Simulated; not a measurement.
## AlAs: single point with PBE

Crystal: AlAs.

```
CELL_PARAMETERS angstrom
0.00000 2.83040 2.83040
2.83040 0.00000 2.83040
2.83040 2.83040 0.00000
ATOMIC_POSITIONS crystal
As 0.75000 0.75000 0.75000
Al 0.00000 0.00000 0.00000
```

| Property | Result |
| --- | --- |
| Program | unnamed code |
| Task | single point |
| Functional | PBE |
| Potentials or basis | all-electron LAPW, scalar-relativistic |
| Cutoff | 257 eV (chosen from the basis error) |
| Basis error allowed | 0.001 eV/atom |
| k mesh | 8 × 8 × 8 |
| Occupations | gaussian, width 0.013 eV |
| Spin | no spin polarisation |

```
Pressure               : 2.6 GPa
Band gap on the k mesh : 1.44 eV, indirect (least direct gap 2.05 eV)
```

Levels at points of the mesh, in eV from the valence-band top:
| k point | band 14 | band 15 | band 16 | band 17 | band 18 | band 19 | band 20 | band 21 |
| --- | --- | --- | --- | --- | --- | --- | --- | --- |
| (0.00, 0.00, 0.00) | -11.87 | 0.00 | 0.00 | 0.00 | 2.05 | 4.30 | 4.30 | 4.30 |
| (0.00, 0.00, -0.50) | -10.45 | -5.56 | -0.82 | -0.82 | 2.15 | 4.69 | 4.69 | 7.76 |
| (0.00, -0.50, -0.50) | -9.90 | -5.42 | -2.17 | -2.17 | 1.44 | 2.30 | 10.34 | 10.34 |

Run time: 10 s on 1 thread of Arm Neoverse V1, with other jobs on the host, peak memory 0.26 GiB.

A k mesh can miss the band edges.
